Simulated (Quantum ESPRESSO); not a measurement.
# WO3 (Pm-3m) in Quantum ESPRESSO: convergence with wavefunction cutoff

Aim: find how far wavefunction cutoff must go before the results for WO3 settle, at PBE. This setting moves, with any that are tied to it; all else stays.

All numbers are computed with Quantum ESPRESSO 7.5; they aren't measurements. Logs are shortened: lines on timing, memory, paths and dates and some standing lists are left out, and cuts for length are marked.

### Step 1. The crystal as given

Symmetry: Pm-3m, No. 221, cubic system. The conventional cell has a = 3.806 Å, b = 3.806 Å, c = 3.806 Å, α = 90.00°, β = 90.00°, γ = 90.00°. W (site symmetry m-3m) has 6 O at 1.90 Å as nearest neighbours. O (site symmetry 4/mmm) is surrounded by 2 W at 1.90 Å.

The cell comes from a database or a generator and needn't be the stable form of this composition.

### Step 2. With wavefunction cutoff 22 Ry

File pw.in:

```
&CONTROL
  calculation = 'scf'
  prefix = 'pwscf'
  outdir = './tmp'
  pseudo_dir = './pseudo'
  tprnfor = .true.
  tstress = .true.
  disk_io = 'nowf'
/
&SYSTEM
  ibrav = 0
  nat = 4
  ntyp = 2
  ecutwfc = 22
  ecutrho = 440
  nbnd = 24
  occupations = 'smearing'
  smearing = 'fd'
  degauss = 0.00999582
/
&ELECTRONS
  conv_thr = 8d-10
  electron_maxstep = 120
  mixing_beta = 0.5
/
ATOMIC_SPECIES
W    183.8400 W_pbe_v1.2.uspp.F.UPF
O     15.9990 O.pbe-n-kjpaw_psl.0.1.UPF
CELL_PARAMETERS angstrom
   3.8062047500    0.0000000000    0.0000000000
   0.0000000000    3.8062047500    0.0000000000
   0.0000000000    0.0000000000    3.8062047500
ATOMIC_POSITIONS crystal
W      0.0000000000    0.0000000000    0.0000000000
O      0.5000000000    0.0000000000    0.0000000000
O      0.0000000000    0.5000000000    0.0000000000
O      0.0000000000    0.0000000000    0.5000000000
K_POINTS automatic
7 7 7 0 0 0
```

Potentials or basis: SSSP 1.3 efficiency PBE.

On the command line:

```sh
$ OMP_NUM_THREADS=1 pw.x -in pw.in > pw.out
```

Run time: 19 s. Hardware: 1 thread of Arm Neoverse V2, shared host; peak memory 0.43 GiB.

Results:

```yaml
Free_energy: -3850.9573 eV
Pressure: -156.7 GPa
Band_gap_on_the_k_mesh: 0.54 eV, indirect (least direct gap 1.46 eV)
```

### Step 3. With wavefunction cutoff 28 Ry

pw.in, as its differences from that of step 2:

```diff
@@ -13,3 +13,3 @@
   ntyp = 2
-  ecutwfc = 22
+  ecutwfc = 28
   ecutrho = 440
```

Potentials or basis: SSSP 1.3 efficiency PBE.

On the command line:

```sh
$ OMP_NUM_THREADS=1 pw.x -in pw.in > pw.out
```

Wall time 19 s (1 thread of Arm Neoverse V2, shared host); peak memory 0.43 GiB.

What came out:

```yaml
Free_energy: -3864.0460 eV
Pressure: -52.0 GPa
Band_gap_on_the_k_mesh: 0.72 eV, indirect (least direct gap 1.73 eV)
```

### Step 4. With wavefunction cutoff 33 Ry

pw.in, as its differences from that of step 3:

```diff
@@ -13,3 +13,3 @@
   ntyp = 2
-  ecutwfc = 28
+  ecutwfc = 33
   ecutrho = 440
```

On the command line:

```sh
$ OMP_NUM_THREADS=1 pw.x -in pw.in > pw.out
```

It took 26 s on 1 thread of Arm Neoverse V2, shared host; peak memory 0.44 GiB.

Results:

```yaml
Free_energy: -3867.2091 eV
Pressure: -16.1 GPa
Band_gap_on_the_k_mesh: 0.73 eV, indirect (least direct gap 1.71 eV)
```

### Step 5. With wavefunction cutoff 38 Ry

pw.in, as its differences from that of step 4:

```diff
@@ -13,3 +13,3 @@
   ntyp = 2
-  ecutwfc = 33
+  ecutwfc = 38
   ecutrho = 440
```

On the command line:

```sh
$ OMP_NUM_THREADS=1 pw.x -in pw.in > pw.out
```

Run time: 28 s. Hardware: 1 thread of Arm Neoverse V2, shared host; peak memory 0.44 GiB.

What came out:

| Item | Value |
| --- | --- |
| Free energy | -3868.1846 eV |
| Pressure | -2.0 GPa |
| Band gap on the k mesh | 0.73 eV, indirect (least direct gap 1.69 eV) |

### Step 6. With wavefunction cutoff 44 Ry

pw.in, as its differences from that of step 5:

```diff
@@ -13,3 +13,3 @@
   ntyp = 2
-  ecutwfc = 38
+  ecutwfc = 44
   ecutrho = 440
```

Potentials or basis: SSSP 1.3 efficiency PBE.

On the command line:

```sh
$ OMP_NUM_THREADS=1 pw.x -in pw.in > pw.out
```

It took 26 s on 1 thread of Arm Neoverse V2, shared host; peak memory 0.44 GiB.

Results (log left out):

| Quantity | Value |
| --- | --- |
| Free energy | -3868.4875 eV |
| Pressure | 3.8 GPa |
| Band gap on the k mesh | 0.73 eV, indirect (least direct gap 1.70 eV) |

### Step 7. With wavefunction cutoff 50 Ry

pw.in, as its differences from that of step 6:

```diff
@@ -13,3 +13,3 @@
   ntyp = 2
-  ecutwfc = 44
+  ecutwfc = 50
   ecutrho = 440
```

On the command line:

```sh
$ OMP_NUM_THREADS=1 pw.x -in pw.in > pw.out
```

It took 33 s on 1 thread of Arm Neoverse V2, shared host; peak memory 0.44 GiB.

The run converged. Its results:

* Free energy: -3868.5318 eV
* Pressure: 5.1 GPa
* Band gap on the k mesh: 0.73 eV, indirect (least direct gap 1.70 eV)

### Step 8. With wavefunction cutoff 55 Ry

pw.in, as its differences from that of step 7:

```diff
@@ -13,3 +13,3 @@
   ntyp = 2
-  ecutwfc = 50
+  ecutwfc = 55
   ecutrho = 440
```

On the command line:

```sh
$ OMP_NUM_THREADS=1 pw.x -in pw.in > pw.out
```

Wall time 36 s (1 thread of Arm Neoverse V2, shared host); peak memory 0.45 GiB.

It converged, with:

| Property | Result |
| --- | --- |
| Free energy | -3868.5411 eV |
| Pressure | 5.0 GPa |
| Band gap on the k mesh | 0.73 eV, indirect (least direct gap 1.70 eV) |

### Step 9. With wavefunction cutoff 66 Ry

pw.in, as its differences from that of step 8:

```diff
@@ -13,4 +13,4 @@
   ntyp = 2
-  ecutwfc = 55
-  ecutrho = 440
+  ecutwfc = 66
+  ecutrho = 528
   nbnd = 24
```

Potentials or basis: SSSP 1.3 efficiency PBE.

On the command line:

```sh
$ OMP_NUM_THREADS=1 pw.x -in pw.in > pw.out
```

Run time: 47 s. Hardware: 1 thread of Arm Neoverse V2, shared host; peak memory 0.58 GiB.

The run converged. Its results:

```
Free energy            : -3868.5740 eV
Pressure               : 4.8 GPa
Band gap on the k mesh : 0.73 eV, indirect (least direct gap 1.70 eV)
```

### Step 10. With wavefunction cutoff 82 Ry

pw.in, as its differences from that of step 9:

```diff
@@ -13,4 +13,4 @@
   ntyp = 2
-  ecutwfc = 66
-  ecutrho = 528
+  ecutwfc = 82
+  ecutrho = 656
   nbnd = 24
```

Potentials or basis: SSSP 1.3 efficiency PBE.

On the command line:

```sh
$ OMP_NUM_THREADS=1 pw.x -in pw.in > pw.out
```

pw.out:

```text
This program is part of the open-source Quantum ESPRESSO suite
     for quantum simulation of materials; please cite
         "P. Giannozzi et al., J. Phys.:Condens. Matter 21 395502 (2009);
         "P. Giannozzi et al., J. Phys.:Condens. Matter 29 465901 (2017);
         "P. Giannozzi et al., J. Chem. Phys. 152 154105 (2020);
     in publications or presentations arising from this work. More details at

     file O.pbe-n-kjpaw_psl.0.1.UPF: wavefunction(s)  2P renormalized
     Message from routine setup:
     using ibrav=0 with symmetry is DISCOURAGED, use correct ibrav instead

     G-vector sticks info
     --------------------
     sticks:   dense  smooth     PW     G-vecs:    dense   smooth      PW
     Sum        2709    1353    385               105759    37385    5743

     Using Slab Decomposition

     bravais-lattice index     =            0
     lattice parameter (alat)  =       7.1927  a.u.
     unit-cell volume          =     372.1115 (a.u.)^3
     number of atoms/cell      =            4
     number of atomic types    =            2
     number of electrons       =        32.00
     number of Kohn-Sham states=           24
     kinetic-energy cutoff     =      82.0000  Ry
     charge density cutoff     =     656.0000  Ry
     scf convergence threshold =      8.0E-10
     mixing beta               =       0.5000
     number of iterations used =            8  plain     mixing
     Exchange-correlation= SLA  PW   PBX  PBC
                           (   1   4   3   4   0   0   0)

     celldm(1)=   7.192685  celldm(2)=   0.000000  celldm(3)=   0.000000
     celldm(4)=   0.000000  celldm(5)=   0.000000  celldm(6)=   0.000000

     crystal axes: (cart. coord. in units of alat)
               a(1) = (   1.000000   0.000000   0.000000 )
               a(2) = (   0.000000   1.000000   0.000000 )
               a(3) = (   0.000000   0.000000   1.000000 )

     reciprocal axes: (cart. coord. in units 2 pi/alat)
               b(1) = (  1.000000  0.000000  0.000000 )
               b(2) = (  0.000000  1.000000  0.000000 )
               b(3) = (  0.000000  0.000000  1.000000 )

     PseudoPot. # 1 for W  read from file:
     W_pbe_v1.2.uspp.F.UPF
     Pseudo is Ultrasoft + core correction, Zval = 14.0
     Generated by new atomic code, or converted to UPF format
     Using radial grid of  923 points,  8 beta functions with:
                l(1) =   0
                l(2) =   0
                l(3) =   0
                l(4) =   1
                l(5) =   1
                l(6) =   2
                l(7) =   2
                l(8) =   3
     Q(r) pseudized with  6 coefficients,  rinner =    1.350   1.350   1.350
                                                       1.350   1.350   1.350
                                                       1.350

     PseudoPot. # 2 for O  read from file:
     O.pbe-n-kjpaw_psl.0.1.UPF
     Pseudo is Projector augmented-wave + core cor, Zval =  6.0
     Generated using "atomic" code by A. Dal Corso  v.5.0.99 svn rev. 10869
     Shape of augmentation charge: BESSEL
     Using radial grid of 1095 points,  4 beta functions with:
                l(1) =   0
                l(2) =   0
                l(3) =   1
                l(4) =   1
     Q(r) pseudized with 0 coefficients

     atomic species   valence    mass     pseudopotential
     W                14.00   183.84000     W ( 1.00)
     O                 6.00    15.99900     O ( 1.00)

     48 Sym. Ops., with inversion, found

   Cartesian axes

     site n.     atom                  positions (alat units)
         1        W      tau(   1) = (   0.0000000   0.0000000   0.0000000  )
         2        O      tau(   2) = (   0.5000000   0.0000000   0.0000000  )
         3        O      tau(   3) = (   0.0000000   0.5000000   0.0000000  )
         4        O      tau(   4) = (   0.0000000   0.0000000   0.5000000  )

     number of k points=    20  Fermi-Dirac smearing, width (Ry)=  0.0100
                       cart. coord. in units 2pi/alat
        k(    1) = (   0.0000000   0.0000000   0.0000000), wk =   0.0058309
        k(    2) = (   0.0000000   0.0000000   0.1428571), wk =   0.0349854
        k(    3) = (   0.0000000   0.0000000   0.2857143), wk =   0.0349854
        k(    4) = (   0.0000000   0.0000000   0.4285714), wk =   0.0349854
        k(    5) = (   0.0000000   0.1428571   0.1428571), wk =   0.0699708
        k(    6) = (   0.0000000   0.1428571   0.2857143), wk =   0.1399417
[... 12 lines left out ...]
        k(   19) = (   0.2857143   0.4285714   0.4285714), wk =   0.1399417
        k(   20) = (   0.4285714   0.4285714   0.4285714), wk =   0.0466472

     Dense  grid:   105759 G-vectors     FFT dimensions: (  60,  60,  60)

     Smooth grid:    37385 G-vectors     FFT dimensions: (  45,  45,  45)

     Initial potential from superposition of free atoms

     starting charge      31.8997, renormalised to      32.0000

     negative rho (up, down):  6.275E-02 0.000E+00
     Starting wfcs are   25 randomized atomic wfcs

     Self-consistent Calculation

     iteration #  1     ecut=    82.00 Ry     beta= 0.50
     Davidson diagonalization with overlap
     ethr =  1.00E-02,  avg # of iterations =  4.9

     negative rho (up, down):  6.238E-02 0.000E+00

     total energy              =    -283.60833052 Ry
     estimated scf accuracy    <       1.78781273 Ry

     iteration #  2     ecut=    82.00 Ry     beta= 0.50
     Davidson diagonalization with overlap
     ethr =  5.59E-03,  avg # of iterations =  2.0

     negative rho (up, down):  6.480E-02 0.000E+00

     total energy              =    -283.87200072 Ry
     estimated scf accuracy    <       2.30128827 Ry
[... 91 lines left out ...]
     iteration # 13     ecut=    82.00 Ry     beta= 0.50
     Davidson diagonalization with overlap
     ethr =  6.03E-12,  avg # of iterations =  1.0

     negative rho (up, down):  6.530E-02 0.000E+00

     total energy              =    -284.33707454 Ry
     estimated scf accuracy    <          8.8E-10 Ry

     iteration # 14     ecut=    82.00 Ry     beta= 0.50
     Davidson diagonalization with overlap
     ethr =  2.75E-12,  avg # of iterations =  2.0

     negative rho (up, down):  6.530E-02 0.000E+00

     End of self-consistent calculation

          k = 0.0000 0.0000 0.0000 (  4697 PWs)   bands (ev):

   -68.6730 -32.8811 -32.8811 -32.8811 -12.3415 -11.5514 -11.5514   3.0052
     3.0052   3.0052   4.9249   4.9249   4.9249   5.0647   5.0647   5.0647
     6.7631   6.7631   6.7631  11.7474  11.7474  12.9183  20.4800  20.5235

          k = 0.0000 0.0000 0.1429 (  4701 PWs)   bands (ev):

   -68.6729 -32.8957 -32.8805 -32.8805 -12.2479 -11.5474 -11.4014   2.3370
     2.9716   2.9716   4.3387   4.3387   4.4870   4.8683   5.0228   5.0228
     6.7734   7.6722   7.6722  11.7499  12.6887  13.3352  19.8213  20.7904

          k = 0.0000 0.0000 0.2857 (  4685 PWs)   bands (ev):

   -68.6726 -32.9281 -32.8790 -32.8790 -12.1173 -11.5384 -10.9218   0.6437
     2.8213   2.8213   3.6757   3.6757   3.9334   4.7441   5.0287   5.0287
     6.7967   9.0882   9.0882  11.7554  13.7414  14.7077  18.6247  21.6851
[... 91 lines left out ...]
          k = 0.2857 0.4286 0.4286 (  4672 PWs)   bands (ev):

   -68.6716 -32.9480 -32.9479 -32.9211 -10.9289 -10.3623 -10.3352  -0.8252
    -0.5176   0.8060   0.8509   1.2928   1.2948   5.6226   5.6317   6.0078
    10.8026  10.8436  11.4280  15.8475  16.6861  18.3197  18.8954  19.3149

          k = 0.4286 0.4286 0.4286 (  4686 PWs)   bands (ev):

   -68.6714 -32.9467 -32.9466 -32.9466 -10.3753 -10.3237 -10.3237  -0.8188
    -0.8188  -0.2506   0.8290   0.8508   0.8508   5.9918   5.9918   6.0290
    11.3962  11.4492  11.4492  15.4459  18.3280  18.3280  19.3401  19.9666

     the Fermi energy is     6.5086 ev

!    total energy              =    -284.33707454 Ry
     estimated scf accuracy    <          8.8E-11 Ry
     smearing contrib. (-TS)   =      -0.00114999 Ry
     internal energy E=F+TS    =    -284.33592456 Ry

     The total energy is F=E-TS. E is the sum of the following terms:
     one-electron contribution =    -121.73774241 Ry
     hartree contribution      =      73.48349727 Ry
     xc contribution           =     -63.40610864 Ry
     ewald contribution        =    -144.13435746 Ry
     one-center paw contrib.   =     -28.54121331 Ry

     convergence has been achieved in  14 iterations

     negative rho (up, down):  6.530E-02 0.000E+00

     Forces acting on atoms (cartesian axes, Ry/au):

     atom    1 type  1   force =     0.00000000    0.00000000    0.00000000
     atom    2 type  2   force =     0.00000000    0.00000000    0.00000000
     atom    3 type  2   force =     0.00000000    0.00000000    0.00000000
     atom    4 type  2   force =     0.00000000    0.00000000    0.00000000

     Total force =     0.000000     Total SCF correction =     0.000000

     Computing stress (Cartesian axis) and pressure

     negative rho (up, down):  6.530E-02 0.000E+00
          total   stress  (Ry/bohr**3)                   (kbar)     P=       50.99
   0.00034664   0.00000000   0.00000000           50.99        0.00        0.00
   0.00000000   0.00034664   0.00000000            0.00       50.99        0.00
   0.00000000   0.00000000   0.00034664            0.00        0.00       50.99

=------------------------------------------------------------------------------=
   JOB DONE.
=------------------------------------------------------------------------------=
```

It took 75 s on 1 thread of Arm Neoverse V2, shared host; peak memory 0.74 GiB.

Results:

```yaml
Free_energy: -3868.6030 eV
Pressure: 5.1 GPa
Band_gap_on_the_k_mesh: 0.73 eV, indirect (least direct gap 1.70 eV)
```

### Step 11. The series at a glance

| wavefunction cutoff | energy less the tightest run, at zero smearing (meV/atom) | pressure (GPa) | gap on the mesh (eV) | SCF cycles | CPU time (s) | peak memory (GiB) |
| --- | --- | --- | --- | --- | --- | --- |
| 22 Ry | 4412.36 | -156.67 | 0.538 | 11 | 19 | 0.43 |
| 28 Ry | 1139.30 | -52.02 | 0.719 | 10 | 19 | 0.43 |
| 33 Ry | 348.50 | -16.15 | 0.726 | 13 | 26 | 0.44 |
| 38 Ry | 104.59 | -2.04 | 0.732 | 13 | 28 | 0.44 |
| 44 Ry | 28.89 | 3.85 | 0.732 | 12 | 26 | 0.44 |
| 50 Ry | 17.80 | 5.05 | 0.733 | 12 | 33 | 0.44 |
| 55 Ry | 15.48 | 5.05 | 0.733 | 13 | 36 | 0.45 |
| 66 Ry | 7.24 | 4.79 | 0.734 | 13 | 47 | 0.58 |
| 82 Ry | 0.00 | 5.10 | 0.734 | 14 | 75 | 0.74 |

Against the tightest run, the gap on the mesh stays within 0.01 eV from 33 Ry on. Not settled before the last step: the energy (to 1 meV/atom), the pressure (to 0.1 GPa). The tightest run that finished is the yardstick and may itself not be fully converged.

Caveats: spin-orbit coupling is left out, which moves the levels of the heavy elements; an odd mesh through Γ misses points on the zone boundary, where band edges often lie.
